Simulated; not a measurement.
O-17 NMR of the central transition in Sr₂CaTeO₆

Cell: a Materials Project structure (computed, not necessarily an observed phase), atoms as given.

Space group P2_1/c (No. 14); a = 5.8481, b = 5.9369, c = 10.1429 Å, β = 125.00°.

| site | Wyckoff | site symmetry | x | y | z |
| --- | --- | --- | --- | --- | --- |
| Sr | 4e | 1 | 0.7414 | 0.5388 | 0.2506 |
| Ca | 2c | -1 | 0.0000 | 0.0000 | 0.5000 |
| Te | 2b | -1 | 0.5000 | 0.0000 | 0.0000 |
| O9 | 4e | 1 | 0.8081 | 0.5265 | 0.7277 |
| O13 | 4e | 1 | 0.6405 | 0.7668 | 0.4535 |
| O17 | 4e | 1 | 0.7277 | 0.1915 | 0.9608 |

One atom of each set is listed.

The numbers come from a DFT calculation (r2SCAN, plane waves and PAW, scalar-relativistic, 500 eV cutoff, Γ-centred 4×4×3 k-points, Fermi–Dirac smearing 0.02 eV).

O-17 has I = 5/2 and Q = -25.58 mb (Pyykkö 2018); at 18.8 T its Larmor frequency is ν₀ = 108.6 MHz. Only the quadrupole interaction is simulated: positions count from each site's isotropic chemical shift, and J coupling is left out, as are shift anisotropy and dipolar coupling, which fast spinning averages.

Problem. Simulate the second-order pattern (fast magic-angle spinning, Gaussian broadening 0.1 kHz) of site O13 (1 Te at 1.96 Å, 1 Ca at 2.33 Å; also 3 Sr at 2.56–2.95 Å).

Solution. The calculation gives C_Q = -6.65 MHz and η = 0.15, so ν_Q = 0.998 MHz and the centre of gravity lies at -22.7 ppm (-2.46 kHz).

(offset (kHz), height): (-6.425, 0), (-6.267, 0), (-6.110, 5), (-5.952, 6), (-5.794, 6), (-5.637, 7), (-5.479, 7), (-5.322, 7), (-5.164, 7), (-5.007, 7), (-4.849, 8), (-4.691, 8), (-4.534, 8), (-4.376, 8), (-4.219, 9), (-4.061, 35), (-3.903, 55), (-3.746, 76), (-3.588, 92), (-3.431, 66), (-3.273, 57), (-3.115, 53), (-2.958, 50), (-2.800, 49), (-2.643, 48), (-2.485, 47), (-2.328, 48), (-2.170, 49), (-2.012, 51), (-1.855, 53), (-1.697, 57), (-1.540, 62), (-1.382, 73), (-1.224, 100), (-1.067, 99), (-0.909, 74), (-0.752, 63), (-0.594, 16), (-0.436, 0), (-0.279, 0)

At O13 V_zz points along the shorter of its two bonds, to Te (within 1°).

At this cell the principal stresses reach 5 GPa in size with r2SCAN, which can matter for small gradients. The largest force is 0.4 eV/Å, so the atoms aren't at the calculated equilibrium and relaxing them would move these values. Without spin–orbit coupling the gradients at and beside Te can be off by some per cent, at some sites by more.

Cost: the run behind this (20 atoms in its input) took 68 s of wall time on one thread of Intel Xeon Platinum 8488C (Sapphire Rapids). Launch command: `dft run input.yaml --threads 1 --pin off --max-ram 2560MiB --backend cpu --events-out ev --progress --plain --runs-dir out`. The host was shared with other jobs. The program was a development build.
